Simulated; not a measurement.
# F

```
CELL_PARAMETERS angstrom
2.55632 -1.58403 0.00000
2.55632 1.58403 0.00000
-0.56211 0.00000 6.59771
ATOMIC_POSITIONS crystal
F 0.59583 0.91534 0.59796
F 0.08466 0.40417 0.90204
F 0.40417 0.08466 0.40204
F 0.91534 0.59583 0.09796
```

Atoms are numbered in the order listed.

Structure from Materials Project entry mp-561203 (possibly hypothetical), not relaxed further.

Computed with DFT, r2SCAN, all-electron LAPW, scalar-relativistic.

The runs use a Γ-centred 10×10×4 k mesh, Fermi–Dirac smearing of 0.03 eV, basis error target 1 meV/atom, no spin polarisation.

```json
{"Pressure at this cell": "-0.71 GPa", "Band gap": "3.57 eV, direct at Γ", "Stress xx, yy, zz (compression positive)": "0.37, -0.03, -2.46 GPa", "Largest force": "0.449 eV/Å on F1", "Volume per atom": "13.36 Å³"}
```

Timing: the run behind this (4 atoms in its input) took 1.9 min of wall time on one thread (processor not recorded). The program was a development build.
